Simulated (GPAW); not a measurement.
Runs of GPAW 26.7.0 on MgS (Niningerite). It takes space group Fm-3m (No. 225, cubic). The conventional cell has a = 5.203 Å, b = 5.203 Å, c = 5.203 Å, α = 90.00°, β = 90.00°, γ = 90.00°. S (site symmetry m-3m) has 6 Mg at 2.60 Å as nearest neighbours. Mg (site symmetry m-3m) has 6 S at 2.60 Å as nearest neighbours. 

| task | level | potentials or basis | cell | k mesh | cutoff (eV) | smearing | optimizer | fmax | max steps | convergence | band path | gap on the mesh (eV) | pressure (GPa) | V0 of scaled cells (Å³/atom) | relaxed volume (Å³/atom) | B0 (GPa) |
| --- | --- | --- | --- | --- | --- | --- | --- | --- | --- | --- | --- | --- | --- | --- | --- | --- |
| relaxation of cell and atoms | PBE+D4 | GPAW PAW data sets (gpaw-data 1.2.1), pw | relaxed | 9 × 9 × 9 | 800 | fermi-dirac 0.05 eV | BFGS | 0.02 eV/Å | 60 | density=1e-05 forces=0.0001 | - | 2.97 | 0.0 | - | 17.26 | - |
| band structure | LDA | the program's PAW data sets (release 1.2.1) made for this functional, pw | as given | 7 × 7 × 7 | 800 | fermi-dirac 0.05 eV | - | - | - | - | GXWKGLUWLK,UX | 2.78 | -3.3 | - | - | - |
| relaxation of cell and atoms | PBE | GPAW PAW data sets (gpaw-data 1.2.1), pw | relaxed | 9 × 9 × 9 | 800 | fermi-dirac 0.05 eV | BFGS | 0.02 eV/Å | 60 | density=1e-05 forces=0.0001 | - | 2.89 | 0.0 | - | 17.85 | - |
| band structure | BEEF-vdW | GPAW PAW data sets (gpaw-data 1.2.1), pw | as given | 7 × 7 × 7 | 800 | fermi-dirac 0.05 eV | - | - | - | - | GXWKGLUWLK,UX | 3.32 | - | - | - | - |
| equation of state | SOGGA | PAW data sets generated in the run's folder for this functional, pw | as given | 7 × 7 × 7 | 800 | fermi-dirac 0.05 eV | - | - | - | - | - | - | - | 17.37 | - | (c) |
| band structure | SCAN | GPAW PAW data sets (gpaw-data 1.2.1), pw | as given | 7 × 7 × 7 | 800 | fermi-dirac 0.05 eV | - | - | - | - | GXWKGLUWLK,UX | (a) | -0.2 | - | - | - |
| phonons | PBE+D3(BJ) | GPAW PAW data sets (gpaw-data 1.2.1), pw | relaxed | 9 × 9 × 9 | 800 | fermi-dirac 0.05 eV | - | - | - | density=1e-06 eigenstates=1e-09 | - | (b) | 0.0 | - | - | - |
| electron localisation function | revPBE | the program's PAW data sets (release 1.2.1) made for this functional, pw | as given | 6 × 6 × 6 | 680 | fermi-dirac 0.01 eV | - | - | - | - | - | 2.92 | 2.8 | - | - | - |
| band structure | revTPSS | GPAW PAW data sets (gpaw-data 1.2.1), pw | as given | 7 × 7 × 7 | 800 | fermi-dirac 0.05 eV | - | - | - | - | GXWKGLUWLK,UX | 3.31 | 0.6 | - | - | - |
| equation of state | LDA | PAW data sets generated in the run's folder for this functional, pw | as given | 7 × 7 × 7 | 800 | fermi-dirac 0.05 eV | - | - | - | - | - | - | - | 16.88 | - | 83 |
| single point | PBE | GPAW PAW data sets (gpaw-data 1.2.1), pw | as given | 9 × 9 × 9 | 800 | gaussian 0.02 eV | - | - | - | - | - | 2.92 | 1.1 | - | - | - |
| band structure | PBE | PAW data sets generated in the run's folder for this functional, pw | as given | 7 × 7 × 7 | 800 | fermi-dirac 0.05 eV | - | - | - | - | GXWKGLUWLK,UX | 3.01 | 1.1 | - | - | - |

Alike in all rows: no spin polarisation.

Fill in the values left out.

(a) 3.69; (b) 2.99; (c) 79.

Caveats: the mesh misses the band edges, which the band path finds closer together (some runs); an odd mesh through Γ misses points on the zone boundary, where band edges often lie (some runs); the PAW data sets were made with another functional, which shifts forces and pressure a little (some runs); the real-space grid changes only in steps as the cell moves (some runs); the LO-TO splitting is left out (some runs); the cutoff is short for stress and forces, so pressures can be off by a GPa or more (some runs).

Not every run made on this cell is shown here.

Timing: 12 timed runs behind this needed 13 s to 3.4 min of wall time each (median 56 s), on one thread of various AMD EPYC, Arm Neoverse and Intel Xeon processors. Of these: LDA band structure (2 atoms), 13 s; PBE band structure (2 atoms), 29 s; PBE cell relaxation (2 atoms), 40 s; PBE+D4 cell relaxation (2 atoms), 85 s; revTPSS band structure (2 atoms), 1.8 min; PBE+D3(BJ) phonon run, 3.4 min. This isn't a like-for-like benchmark. The hosts were shared with other jobs, which can slow a run.
